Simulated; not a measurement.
The system is FeSb2.

```
Sb Fe
1.0
     5.82300    0.00000    0.00000
     0.00000    6.52300    0.00000
     0.00000    0.00000    3.19400
Sb Fe
4 2
Direct
  0.31180 0.14370 0.50000
  0.68820 0.85630 0.50000
  0.81180 0.35630 0.00000
  0.18820 0.64370 0.00000
  0.50000 0.50000 0.50000
  0.00000 0.00000 0.00000
```

Base run:

* Program: an electronic-structure code
* Functional: PBEsol
* Potentials or basis: built-in PAW
* Cutoff: 420 eV (not typed: the program's choice for these potentials)
* k mesh: 4 × 4 × 7
* Occupations: fermi-dirac, width 0.05 eV
* Spin: collinear spin, ferromagnetic start
* Starting moments: [0.0, 0.0, 0.0, 0.0, 4.5, 4.5] μB
* Fixed moment: 9 μB

Its results: pressure 15.2 GPa; site moments Sb +0.23; Fe +3.17 μB; largest force 0.404 eV/Å.

Q: After a change of settings the same cell gave: pressure 11.2 GPa; site moments Sb +0.14; Fe +2.90 μB; largest force 0.121 eV/Å. Which change was it?
A. fixed moment from 9 μB to 3 μB; moments at the start from [0.0, 0.0, 0.0, 0.0, 4.5, 4.5] to [0.0, 0.0, 0.0, 0.0, 1.5, 1.5]
B. fixed moment from 9 μB to 7.5 μB; moments at the start from [0.0, 0.0, 0.0, 0.0, 4.5, 4.5] to [0.0, 0.0, 0.0, 0.0, 3.75, 3.75]
C. fixed moment from 9 μB to 1.5 μB; moments at the start from [0.0, 0.0, 0.0, 0.0, 4.5, 4.5] to [0.0, 0.0, 0.0, 0.0, 0.75, 0.75]
D. fixed moment from 9 μB to 12 μB; moments at the start from [0.0, 0.0, 0.0, 0.0, 4.5, 4.5] to [0.0, 0.0, 0.0, 0.0, 6.0, 6.0]

A: B.

Caveats: the total moment is fixed, so each spin has its own Fermi level; only a ferromagnetic start was run, and an antiferromagnetic order may lie lower in energy; the PAW data sets come from PBE, with cores solved anew for the run's functional, which leaves a small shift of forces and pressure; the thresholds are loose for stress.

Time and hardware: 7 timed runs behind this (PBEsol single point; inputs of 6 atoms) needed 22 to 34 s of wall time each (median 25 s), on 2 threads of Arm Neoverse V1. Launch command: `dft run input.yaml --threads 2 --pin off --max-ram 5632MiB --backend cpu --events-out ev --progress --plain --runs-dir out`. The hosts were shared with other jobs. The program was a development build.
